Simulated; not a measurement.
A sound run on O (C2/m), volume scaled by 0.95, start moments a quarter as large (DFT, PBE, PAW with the program's default frozen-core files, scalar-relativistic):

```yaml
crystal:
  lattice:
    - [2.8030646531, -1.6342339543, 0.0]
    - [2.8030646531, 1.6342339543, 0.0]
    - [-2.3538989615, 0.0, 3.5852238286]
  atoms:
    - { symbol: O, position: [0.02545383, 0.02545383, 0.15557402], spin: 0.25 }
    - { symbol: O, position: [0.97454617, 0.97454617, 0.84442598], spin: 0.25 }
magnetization:
  spin_polarized: true
kpoints:
  mp_grid: { grid: [10, 10, 8] }
scf:
  occupations: { method: fermi_dirac, width: 0.05 }
  lower_state_search: "off"
hamiltonian:
  xc: pbe
  pseudopotentials: { kind: paw }
output:
  forces: true
  stress: true
  eigenvalues: true
  write_density: true
  write_potential: true
  elf: true
  volumetric_format: npy
```

It converged in 10 iterations. Site moments (μB): O1 0.55, O2 0.55. Cell moment 2.00 μB. Pressure 3.99 GPa.

The input is then changed, output keys apart:

```diff
+  eigensolver: { kind: davidson }
-  pseudopotentials: { kind: paw }
+  pseudopotentials: { kind: nc }
+basis:
+  precision: f64
```

Task: What does the program do with it?

Result: The run converged. Free energy -923.4683 eV against -1129.8914 eV (not comparable, since the functional, the files or the filling changed), cell moment 2.00 μB, pressure 4.25 GPa.
```
Engine: dft
Pseudopotentials: kind: nc
Pseudopotential: O, nc, valence charge 6, recommended cutoff 1240 eV (normal), O.nc.paw
Functional definition: PBE
  parameter kappa = 0.804
  parameter beta = 0.06672455060314922
  exchange = pbe_x(kappa = kappa, mu = beta*pi^2/3)
  correlation = pbe_c(beta = beta)
Crystal: 2 atoms, lattice volume = 32.847 Å³
Basis set: ecut = 1240 eV, 3289 PW (Γ), exchange–correlation on 80×80×100 points (8 copies of the dense FFT grid, shifted against one another)
Bands: 11, of which v1, the nominal top of the filled ones, is band 6 counted from 1 (5 counted from 0)
Symmetry: 4 space group operations
Space group: C2/m (ITA 12), of the structure as read, at distance tolerance 3.2e-5 Å
Magnetic group: BNS 12.58 (UNI 65), of the structure as read, at distance tolerance 3.2e-5 Å
k-points: 227 of 800
Non-local potential: O, projectors of the file, l = 0: 2, l = 1: 2, l = 2: 1
Initial density: superposition of atomic densities (chi_scale 0.1, normalization cell)
Starting moments: Σ|m| = 0.5 μB on 2 of 2 sites
Initial wavefunctions: pseudopotential atomic-orbital guess
Functional: x = pbe(κ = 0.804, μ = 0.2195149727645171), c = pbe(β = 0.06672455060314922)
iter 1 solved again at ethr=5.39e-3 eV; its pass at ethr=1.00e-1 eV (dr2=6.47e-1 eV) is discarded
SCF iter   1: F=—  HF=-923.014122 eV  |F-HF|=—  |Δ(HF+E_count)|=         —  Δρ=7.03e-2 (↑7.03e-2 ↓4.12e-2)  dr2=6.46e-1  dr2_m=5.38e-1  M=1.145 μB ∫|m|=1.146 μB  β_m=1.00  ethr=5.39e-3  ⟨swp⟩=2.3  Hψ=28460  notcnv=0
preconditioner: auto → none  [metal: Δε(μ)=0.003 eV  Ē_g=16.773 eV  σ=0.050 eV  W_gap=0.01  n_scr=4 (ndim 8)  ℏωp=20.5 eV  f_vac=0.138  D(μ)=5.49/eV (n_scr^D=92)  sad-step TF]
[...]
SCF iter   7: F=—  HF=-923.468325 eV  |F-HF|=—  |Δ(HF+E_count)|=   2.97e-5  Δρ=1.42e-4 (↑1.30e-4 ↓1.42e-4)  dr2=4.05e-6  dr2_m=1.82e-6  M=2.000 μB ∫|m|=2.038 μB  β_m=0.68  ethr=1.18e-6  ⟨swp⟩=3.0  Hψ=9732  notcnv=0  defer=2
[...]
  E_band       = -124.713079
  E_kinetic    = 617.464031
  E_local      = -1025.984611  (includes V_loc(G=0)·N_el)
  E_nonlocal   = -150.290363
  E_hartree    = 343.629485
  E_xc         = -250.522090
  E_vxc        = -253.159154  (∫ρ·V_xc dr)
  E_ewald      = -457.764781
  E_smearing   = -0.000000  (= −TS)
  E_closure    = 0.000000  (closes the sum)
  Σ components = -923.468329   (vs F -923.468329, Δ=0.00e0)
--- Forces (eV/Å), atoms counted from 1 ---
  atom   1  O     -0.47391273    -0.00000000     1.17548688
  atom   2  O      0.47391273     0.00000000    -1.17548688
  max |Σ_I F_I| component: 5.55e-17 eV/Å
--- Stress (GPa, compression-positive) ---
        2.906208       0.000000      -2.488230
        0.000000       1.903705      -0.000000
       -2.488230      -0.000000       7.941406
  P = ⅓ Tr σ = 4.2504 GPa (42.504 kbar)
--- Band table (eV; the first three rows and the last of 454) ---
  k-point 0 ↑: bands = ["-27.4312", "-14.4765", "-8.4208", "-7.3205", "-7.2908", "-1.0325", "-0.7410", "6.5970", "10.8055", "14.3035", "15.4877"]
  k-point 1 ↑: bands = ["-27.4256", "-14.5542", "-8.2858", "-7.3316", "-7.3002", "-0.9993", "-0.7203", "6.5751", "10.6648", "12.8819", "17.4564"]
  k-point 2 ↑: bands = ["-27.4121", "-14.7317", "-7.9638", "-7.3581", "-7.3249", "-0.9175", "-0.6705", "6.5654", "9.8083", "12.1703", "17.8419"]
  k-point 226 ↓: bands = ["-26.0779", "-12.7796", "-6.7405", "-6.4068", "-5.5751", "1.0310", "1.5458", "8.8459", "11.1506", "12.7317", "16.5082"]
```

Time and hardware: of two timed runs behind this (inputs of 2 atoms), the shorter needed 14 s of wall time and the longer 62 s, on one thread of Arm Neoverse V1. Launch command: `dft run input.yaml --threads 1 --pin off --max-ram 3072MiB --backend cpu --events-out ev --progress --plain --runs-dir out`. The hosts were shared, and the program was a development build.
